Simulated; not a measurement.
**TiH: one candidate of a structure search**

Aim: relax a trial structure of TiH and see where it ends.

Program: an electronic-structure code. Level of theory: DFT PBE, scalar-relativistic, plane waves, PAW. These are calculated values, not measurements.

## (1) The starting structure

Symmetry: P6_3/mmc, No. 194, hexagonal system. The conventional cell has a = 2.878 Å, b = 2.878 Å, c = 5.263 Å, α = 90.00°, β = 90.00°, γ = 120.00°. Around Ti (site symmetry -3m) lie 6 H at 2.12 Å. H (site symmetry -6m2) is surrounded by 6 Ti at 2.12 Å.

As a file:

```
CELL_PARAMETERS angstrom
2.87758 0.00000 0.00000
-1.43879 2.49206 0.00000
0.00000 0.00000 5.26329
ATOMIC_POSITIONS crystal
Ti 0.00000 0.00000 0.00000
Ti 0.00000 0.00000 0.50000
H 0.66667 0.33333 0.75000
H 0.33333 0.66667 0.25000
```

The start is a polymorph listed in a database, not an invented cell.

## (2) Probe: one point on a coarse mesh

Input file input.yaml:

```yaml
crystal:
  lattice:
    - [2.87758159, 0.0, 0.0]
    - [-1.4387908, 2.49205876, 0.0]
    - [0.0, 0.0, 5.26329422]
  atoms:
    - { symbol: Ti, position: [0.0, 0.0, 0.0] }
    - { symbol: Ti, position: [0.0, 0.0, 0.5] }
    - { symbol: H, position: [0.66666667, 0.33333333, 0.75] }
    - { symbol: H, position: [0.33333333, 0.66666667, 0.25] }
basis:
  ecutwfc: 420
kpoints:
  mp_grid: { grid: [6, 6, 4] }
hamiltonian:
  xc: pbe
scf:
  occupations: { method: gaussian, width: 0.1 }
  lower_state_search: "off"
output:
  forces: true
  stress: true
  eigenvalues: true
```

Launch:

```bash
$ dft run input.yaml --threads 1 --pin off --max-ram 2560MiB --backend cpu --events-out ev --progress --plain --runs-dir out
```

The session goes on with these runs: spin check on a coarse mesh; final relaxation.

**Question.** What will these runs give? Wanted: conventional cell; volume; energy over the elements; gap on the mesh.

**Answer**, as computed:

| quantity | value |
| --- | --- |
| symmetry at the end (tolerance 0.05 Å) | space group P6_3/mmc (No. 194) |
| conventional cell | a = 2.872 Å, b = 2.872 Å, c = 5.265 Å, α = 90.00°, β = 90.00°, γ = 120.00° |
| volume | 9.40 Å³/atom |
| energy over the elements (uncorrected; H, N, O, F and Cl as molecules) | -0.15 eV/atom |
| gap on the mesh | none (metal) |

In words: The space group P6_3/mmc (No. 194) is kept, at nearly the size of the first guess. It lies below the elements, which doesn't yet make it stable: competing phases were not computed in this session. No finished test with a distortion of lower symmetry is shown, so the end may be a saddle point. Other magnetic orders were not searched.

Wall time of the runs with 4 atoms in the input, where recorded: PBE single point (2 runs), 0.73 to 2.4 s each; PBE cell relaxation, 25 s. They ran on one thread of Intel Xeon Platinum 8488C (Sapphire Rapids). This isn't a like-for-like benchmark. The hosts were shared, so the times are rough. The program was a development build.
